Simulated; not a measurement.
Input for the program (plane-wave DFT), K$_{2}$Se:

```yaml
crystal:
  lattice:
    - [0.0, 3.838, 3.838]
    - [3.838, 0.0, 3.838]
    - [3.838, 3.838, 0.0]
  atoms:
    - { symbol: K, position: [0.25, 0.25, 0.25] }
    - { symbol: K, position: [0.75, 0.75, 0.75] }
    - { symbol: Se, position: [0.0, 0.0, 0.0] }
basis:
  ecutwfc: 420
kpoints:
  mp_grid: { grid: [2, 1, 5], shift: [0.5, 0.5, 0] }
hamiltonian:
  xc: pbe
  hubbard:
    sites: [{ species: Se, l: p, u_eff: 2.0 }]
    projectors: ortho-atomic
scf:
  occupations: { method: tetrahedron, width: 0.05 }
  max_iter: 30
  convergence: { dr2_threshold: "1e-10 eV" }
output:
  forces: true
  stress: true
  eigenvalues: true
```

Command:

```bash
dft run input.yaml --threads 1 --pin off --max-ram 1331MiB --backend cpu --events-out ev --progress --plain --runs-dir out
```

From the log (HF is the Harris–Foulkes energy, dr2 the density residual in eV):

```text
Warning: output.forces, output.stress, relax.cell or npt_langevin: where a Kohn–Sham band that disperses or a degenerate level is filled in part under the method tetrahedron, the forces or the stress that this run publishes need not agree with its energy (scf.occupations.method in the input reference, under Limitations); prefer a smearing scheme for the forces or the stress
Warning: scf.occupations.width is set but nothing reads it: it is the width of a smearing, and this deck's scf.occupations.method fills the bands without one; leave width out of the next deck (a restart compares it), or set method to a smearing (fermi_dirac, gaussian, methfessel_paxton, cold)
Warning: crystal.symmetry: narrowed to the stabiliser of the k-point mesh — unitary ops 48 → 2; excluded 46 operations that carry a point of the 2×1×5 mesh (shift [0.5, 0.5, 0]) off the mesh (the run samples exactly the mesh kpoints.mp_grid names, as under crystal.symmetry.detect: false, and its converged state has the mesh's symmetry, not the crystal's …
band count auto-derived: 22 (N_el = 34.0; filled up to band 17; 21 by the electrons, moments and atoms)
Pseudopotential: K, paw, valence charge 9, recommended cutoff 420 eV (normal)
Pseudopotential: Se, paw, valence charge 16, recommended cutoff 420 eV (normal)
Crystal: 3 atoms, lattice volume = 113.069 Å³
Basis set: ecut = 420 eV, 2229 PW (Γ), exchange–correlation on 80×80×80 points (8 copies of the dense FFT grid, shifted against one another)
Bands: 22, of which v1, the nominal top of the filled ones, is band 17 counted from 1 (16 counted from 0)
Symmetry: 2 space group operations
k-points: 5 of 10
Initial density: superposition of atomic densities
SCF iter   1: HF=-8548.534342 eV  Δρ=4.60e-2  dr2=3.69e0
SCF iter   2: HF=-8547.537276 eV  Δρ=1.78e-2  dr2=6.15e-1
SCF iter   3: HF=-8547.451029 eV  Δρ=8.43e-3  dr2=8.17e-2
SCF iter   4: HF=-8547.493152 eV  Δρ=8.55e-4  dr2=1.90e-3
   ...
SCF iter   8: HF=-8547.493598 eV  Δρ=3.78e-6  dr2=1.64e-8
SCF iter   9: HF=-8547.493598 eV  Δρ=4.21e-7  dr2=2.10e-10
SCF iter  10: F=-8547.493598 eV  HF=-8547.493598 eV  Δρ=8.80e-8  dr2=5.75e-12
SCF 1 converged in 10 iterations: F = -8547.493598 eV  dr2 = 5.75e-12
SCF converged after 10 iterations
Stability not checked: this state was not tested for a lower state beside it, because cold or Methfessel-Paxton smearing, or corrected tetrahedra, fill the levels in a way that the test cannot read (fill_not_monotonic; see scf.lower_state_search)
Free energy (F): -8547.493598 eV
E sigma→0 (E₀):  -8547.493598 eV
Fermi energy:    2.199361 eV
--- Forces (eV/Å), atoms counted from 1 ---
  atom   1  K      0.00491515     0.26158222    -0.00506327
  atom   2  K     -0.00491515    -0.26158222     0.00506327
  atom   3  Se     0.00000000     0.00000000     0.00000000
--- Stress (GPa, compression-positive) ---
        0.197180       0.095470       0.018446
        0.095470       1.302616      -0.097650
        0.018446      -0.097650       0.197978
  P = ⅓ Tr σ = 0.5659 GPa (5.659 kbar)
```

Settings here are deliberately varied, not converged. Under a U the state reached may not be the lowest.

Wall time of the runs with 3 atoms in the input: PBE single point, 3 s; PBE+U single point, 4 s. They ran on one thread (processor not recorded). The times give a sense of scale, and aren't a controlled comparison. The program was a development build.
